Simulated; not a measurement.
**From three elastic constants to directional properties of SnAs**

The calculation used DFT PBEsol, scalar-relativistic, plane waves, PAW. Plane waves to 420 eV; Γ-centred k mesh 12×12×12; Fermi-Dirac smearing of 0.15 eV. No spin polarisation.

The cell, relaxed at this level:
```
Sn As
1.0
     0.00000    2.85767    2.85767
     2.85767    0.00000    2.85767
     2.85767    2.85767    0.00000
Sn As
1 1
Cartesian
  0.0000 0.0000 0.0000
  2.8577 2.8577 2.8577
```

In a metal, frequencies and elastic constants depend on the k mesh and the smearing, soft modes and shear constants most.

With ions relaxed, on the cubic axes: C11 = 162.5, C12 = 27.3, C44 = 28.9 GPa. The density is 6.889 g/cm³.

Task: Is the crystal stable against strain, and how anisotropic is it?

Result: Born's conditions hold: C11 + 2C12 = 217.0, C11 − C12 = 135.2 and C44 = 28.9 GPa are all positive. B = (C11 + 2C12)/3 = 72.3 GPa. The two shear moduli are C44 and C′ = (C11 − C12)/2 = 67.6 GPa, so Zener's ratio is A = C44/C′ = 0.43: the shear C44 is the soft one, as in NaCl, KCl, the halide perovskites and the bcc metals V, Nb, Cr and Mo. The Cauchy pressure C12 − C44 is -1.6 GPa; it would vanish for pair forces between atoms on inversion centres at zero pressure, and here it is small.

Task: Give the sound speeds along the three symmetry directions.

Result: The Christoffel equation gives ρv² for each branch:
```csv
direction,branch,ρv²,GPa,v (m/s)
[100],L,C11,162.5,4857
[100],T (×2),C44,28.9,2048
[110],L,(C11 + C12 + 2C44)/2,123.8,4239
[110],"T, u ∥ [001]",C44,28.9,2048
[110],"T, u ∥ [1-10]",(C11 − C12)/2,67.6,3133
[111],L,(C11 + 2C12 + 4C44)/3,110.9,4012
[111],T (×2),(C11 − C12 + C44)/3,54.7,2818
```

Task: How does Young's modulus depend on direction?

Result: Inverting gives S11 = 6.466, S12 = -0.929, S44 = 34.614 TPa⁻¹. Along a unit vector (l, m, n), 1/E = S11 − 2(S11 − S12 − S44/2)(l²m² + m²n² + n²l²), where the last bracket is 0, 1/4 and 1/3 for [100], [110] and [111]: E = 155, 88 and 76 GPa. With A < 1 the cube edge is stiffest. For a film on (001), the biaxial modulus is C11 + C12 − 2C12²/C11 = 181 GPa and the normal strain is −2C12/C11 = -0.34 times the in-plane one.

Cost: 2 runs of about 2.3 core-minutes in all, on Arm Neoverse V1 (shared hosts).